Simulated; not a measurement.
## ¹⁷O NMR of the central transition in LiVO2F2

Cell: a computed structure from the Materials Project (it need not be an observed phase), taken as it stands.

```xyz
24
Lattice="6.7104 0.0000 0.0000 0.0000 5.0861 0.0000 0.0000 0.0000 8.4650" Properties=species:S:1:pos:R:3 pbc="T T T"
Li    1.6574    0.1461    2.3120
Li    1.6978    0.1461    6.5445
Li    5.0126    4.9399    2.3120
Li    5.0530    4.9399    6.5445
V     6.6411    2.7764    8.2816
V     3.4246    2.7764    4.0491
V     3.2859    2.3097    8.2816
V     0.0694    2.3097    4.0491
O     0.2450    1.6060    2.5709
O     1.6516    3.0938    0.2661
O     1.7036    3.0938    4.4986
O     3.1102    1.6060    6.8034
O     3.6002    3.4800    2.5709
O     5.0068    1.9923    0.2661
O     5.0588    1.9923    4.4986
O     6.4654    3.4800    6.8034
F     0.5723    0.9096    5.1768
F     0.4254    1.0333    7.7876
F     2.9298    1.0333    3.5551
F     2.7829    0.9096    0.9443
F     3.9275    4.1765    5.1768
F     3.7806    4.0528    7.7876
F     6.2850    4.0528    3.5551
F     6.1381    4.1765    0.9443
```

Sites (sets of like atoms) are named by element and the number of their first atom in this list.

Computed with an electronic-structure code: DFT, PBE, plane waves and PAW, scalar-relativistic, 420 eV cutoff, Γ-centred 4×5×3 k-points, Fermi–Dirac smearing 0.02 eV.

¹⁷O has I = 5/2 and Q = -25.58 mb (Pyykkö 2018); at 16.4 T its Larmor frequency is ν₀ = 94.7 MHz. Only the quadrupole interaction is simulated: positions count from each site's isotropic chemical shift, and J coupling is left out, as are shift anisotropy and dipolar coupling, which fast spinning averages.

**Question.** Simulate the second-order pattern (fast magic-angle spinning, Gaussian broadening 0.05 kHz) of site O10 (2 V at 1.81–1.87 Å, angle 134°; also 2 Li at 2.96–3.06 Å).

**Answer.** The calculation gives C_Q = -2.65 MHz and η = 0.63, so ν_Q = 0.398 MHz and the centre of gravity lies at -5.34 ppm (-0.505 kHz).

```json
{"offset (kHz)": "-1.243", "height": "0"}
{"offset (kHz)": "-1.187", "height": "4"}
{"offset (kHz)": "-1.131", "height": "9"}
{"offset (kHz)": "-1.075", "height": "9"}
{"offset (kHz)": "-1.020", "height": "14"}
{"offset (kHz)": "-0.964", "height": "24"}
{"offset (kHz)": "-0.908", "height": "27"}
{"offset (kHz)": "-0.852", "height": "29"}
{"offset (kHz)": "-0.796", "height": "32"}
{"offset (kHz)": "-0.740", "height": "37"}
{"offset (kHz)": "-0.684", "height": "54"}
{"offset (kHz)": "-0.628", "height": "100"}
{"offset (kHz)": "-0.572", "height": "82"}
{"offset (kHz)": "-0.516", "height": "75"}
{"offset (kHz)": "-0.460", "height": "86"}
{"offset (kHz)": "-0.404", "height": "87"}
{"offset (kHz)": "-0.348", "height": "65"}
{"offset (kHz)": "-0.292", "height": "54"}
{"offset (kHz)": "-0.236", "height": "48"}
{"offset (kHz)": "-0.180", "height": "43"}
{"offset (kHz)": "-0.124", "height": "40"}
{"offset (kHz)": "-0.069", "height": "36"}
{"offset (kHz)": "-0.013", "height": "14"}
{"offset (kHz)": "0.043", "height": "0"}
```

At O10 V_zz runs parallel to the line that joins its two neighbours (within 4°).

The largest force is 1.0 eV/Å, so the atoms aren't at the calculated equilibrium and relaxing them would move these values.

Cost: a run of the calculation behind this (24 atoms in its input) took 41 s of wall time on one thread of Intel Xeon 6975P-C (Granite Rapids), with a peak memory of 0.79 GiB. Command: `dft run input.yaml --threads 1 --pin off --max-ram 2560MiB --backend cpu --events-out ev --progress --plain --runs-dir out`. The host was shared with other jobs. The program was a development build.
